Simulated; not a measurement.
The system is TiH2.

```
CELL_PARAMETERS angstrom
-1.59650 1.59650 2.13350
1.59650 -1.59650 2.13350
1.59650 1.59650 -2.13350
ATOMIC_POSITIONS crystal
Ti 0.00000 0.00000 0.00000
H 0.25000 0.75000 0.50000
H 0.75000 0.25000 0.50000
```

| Quantity | Value |
| --- | --- |
| Program | unnamed code |
| Task | relaxation of cell and atoms |
| Functional | SVWN5 |
| Potentials or basis | built-in PAW |
| Cutoff | 420 eV (not typed: the program's choice for these potentials) |
| k mesh | 12 × 12 × 12 |
| Occupations | tetrahedron uncorrected |
| Spin | no spin polarisation |

At the start: volume 7.25 Å³/atom.

**Question.** Where does the relaxation end?

**Answer.** It ends after 7 steps and the volume is 6.79 Å³/atom (-6.3 %); space group I4/mmm (No. 139, to 0.05 Å).

Step by step:
```tsv
step	energy change (eV)	largest force (eV/Å)	volume (Å³)
1	0.0000	0.0000	21.75
2	-0.0359	0.0000	19.82
3	-0.0441	0.0000	20.43
4	-0.0442	0.0000	20.38
5	-0.0429	0.0000	20.38
6	-0.0429	0.0000	20.37
7	-0.0429	0.0000	20.37
```

Final structure:
```yaml
crystal:
  lattice:
    - [-1.57868, 1.57868, 2.04342]
    - [1.57868, -1.57868, 2.04342]
    - [1.57868, 1.57868, -2.04342]
  atoms:
    - { symbol: Ti, position: [0.00000, 0.00000, 0.00000] }
    - { symbol: H, position: [0.25000, 0.75000, 0.50000] }
    - { symbol: H, position: [0.75000, 0.25000, 0.50000] }
```

Caveat: the plane-wave basis is chosen anew once the cell has moved, so the energies of steps on either side of that aren't comparable; the PAW data sets come from PBE, with cores solved anew for the run's functional, which leaves a small shift of forces and pressure.

The SVWN5 cell relaxation behind this (3 atoms in its input) took 8.8 s (wall time) on 2 threads of Intel Xeon Platinum 8259CL (Skylake/Cascade Lake). The command was `dft run input.yaml --threads 2 --pin off --max-ram 5120MiB --backend cpu --events-out ev --progress --plain --runs-dir out`. The host was shared, and the program was a development build.
